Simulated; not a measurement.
The system is SrC2.

```
CELL_PARAMETERS angstrom
-2.05715 2.05715 3.38300
2.05715 -2.05715 3.38300
2.05715 2.05715 -3.38300
ATOMIC_POSITIONS crystal
Sr 0.00000 0.00000 0.00000
C 0.58800 0.58800 0.00000
C 0.41200 0.41200 0.00000
```

- Program: an electronic-structure code
- Task: relaxation of cell and atoms
- Functional: r2SCAN
- Dispersion: D4
- Potentials or basis: built-in PAW
- Cutoff: 500 eV (not typed: the program's choice for these potentials)
- k mesh: 9 × 9 × 9
- Occupations: fermi-dirac, width 0.05 eV
- Spin: no spin polarisation

At the start: volume 19.09 Å³/atom.

Question: Where does the relaxation end?

Answer: It ends after 6 steps and the volume is 18.91 Å³/atom (-0.9 %); space group I4/mmm (No. 139, to 0.05 Å).

The path:
| step | energy change (eV) | largest force (eV/Å) | volume (Å³) |
| --- | --- | --- | --- |
| 1 | 0.0000 | 5.9505 | 57.27 |
| 2 | -0.1574 | 0.3481 | 54.47 |
| 3 | -0.1735 | 0.1070 | 57.25 |
| 4 | -0.1745 | 0.0059 | 56.76 |
| 5 | -0.1745 | 0.0012 | 56.73 |
| 6 | -0.1745 | 0.0013 | 56.73 |

Final structure:
```xyz
3
Lattice="-2.0434 2.0434 3.3966 2.0434 -2.0434 3.3966 2.0434 2.0434 -3.3966" Properties=species:S:1:pos:R:3 pbc="T T T"
Sr    0.0000    0.0000    0.0000
C     0.0000    0.0000    4.0228
C     0.0000    0.0000    2.7703
```

Caveat: the plane-wave basis is chosen anew once the cell has moved, so the energies of steps on either side of that aren't comparable; the PAW data sets come from PBE, with cores solved anew for the run's functional, which leaves a small shift of forces and pressure.

The r2SCAN+D4 cell relaxation behind this (3 atoms in its input) took 41 s on 2 threads of Arm Neoverse V1, with a peak memory of 0.59 GiB. Launch command: `dft run input.yaml --threads 2 --pin off --max-ram 5632MiB --backend cpu --events-out ev --progress --plain --runs-dir out`. The host was shared, and the program was a development build.
